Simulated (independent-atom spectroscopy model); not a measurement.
## Electron backscattering and penetration of Cu₂GeTe₃

Material: Cu₂GeTe₃, density 6.017 g/cm³ (from a DFT-relaxed cell). Monte Carlo simulation with 6000 electron tracks, free-atom Dirac elastic cross sections and the Joy-Luo stopping power; no straggling, secondaries or channelling.

Beam tilt 30° from the normal.

```
beam (keV)  backscatter coefficient  mean exit energy / beam energy  depth holding 99 % of tracks (nm)  median deposition depth (nm)  radius holding 90 % of exits (nm)
         2                     0.39                            0.70                                 49                            13                                 25
         5                     0.39                            0.73                                180                            51                                 96
        50                     0.43                            0.75                               7100                          2000                               4000
```

Run: 1.8 s of CPU time on 1 thread of Intel(R) Xeon(R) Processor @ 2.60GHz (shared host), peak memory 0.87 GiB.
